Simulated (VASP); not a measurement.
Runs of VASP 6.6.1 on NbTe. Symmetry: P-6m2, No. 187, hexagonal system. The conventional cell has a = 3.703 Å, b = 3.703 Å, c = 3.694 Å, α = 90.00°, β = 90.00°, γ = 120.00°. Te (site symmetry -6m2) has 6 Nb at 2.83 Å as nearest neighbours. Nb (site symmetry -6m2) is surrounded by 6 Te at 2.83 Å. The cell comes from a database or a generator and needn't be the stable form of this composition.

| task | level | cell | k mesh | cutoff (eV) | smearing | grid for exact exchange (PRECFOCK) | exchange at q = 0 | mesh quality | gap on the mesh (eV) | pressure (GPa) | relaxed volume (Å³/atom) |
| --- | --- | --- | --- | --- | --- | --- | --- | --- | --- | --- | --- |
| relaxation of the atoms | r2SCAN | atoms relaxed from: atoms moved at random, drawn with an rms of 0.1 Å | 8 × 8 × 7 | 520 | gaussian 0.05 eV | - | - | not flagged | none | -1.7 | - |
| relaxation of cell and atoms | r2SCAN50 | relaxed | 4 × 4 × 4 | 600 | gaussian 0.05 eV | Fast | default | coarse | none | 0.0 | (b) |
| relaxation of cell and atoms | MS2 | relaxed | 8 × 8 × 7 | 600 | gaussian 0.05 eV | - | - | not flagged | none | 0.0 | (a) |
| relaxation of cell and atoms | r2SCAN+D4 | relaxed | 8 × 8 × 7 | 600 | gaussian 0.05 eV | - | - | not flagged | none | 0.1 | 21.44 |
| single point | r2SCAN | as given | 8 × 8 × 7 | 520 | fermi-dirac 0.05 eV | - | - | not flagged | none | -1.6 | - |
| relaxation of cell and atoms | r2SCAN | relaxed | 8 × 8 × 7 | 600 | gaussian 0.05 eV | - | - | not flagged | none | 0.0 | 21.64 |

Alike in all rows: potentials or basis VASP PAW PBE potentials, release 64 (Te, Nb_sv); no spin polarisation.

Problem. Fill in the values left out.

Solution. (a) 20.94; (b) 20.31.

Caveats: some runs use coarse meshes; the PAW data sets were made with another functional, which shifts forces and pressure a little; pairwise dispersion overbinds metals, which lowers pressure and volume (some runs).

A k mesh can miss the band edges, and the runs leave out spin-orbit coupling on Nb, Te.

A gap of «none» marks a metal or a gap under the smearing width.

Wall time of the runs with 2 atoms in the input: r2SCAN single point, 65 s; r2SCAN cell relaxation, 3 min; r2SCAN+D4 cell relaxation, 3.9 min; MS2 cell relaxation, 4.8 min; r2SCAN relaxation, 12 min; r2SCAN50 cell relaxation, 23 min. They ran on one MPI rank of Intel Xeon 6975P-C (Granite Rapids). Launch command: `mpirun -np 1 vasp_std > vasp.out`. The times give a sense of scale, and aren't a controlled comparison. The hosts were shared, so the times are rough.
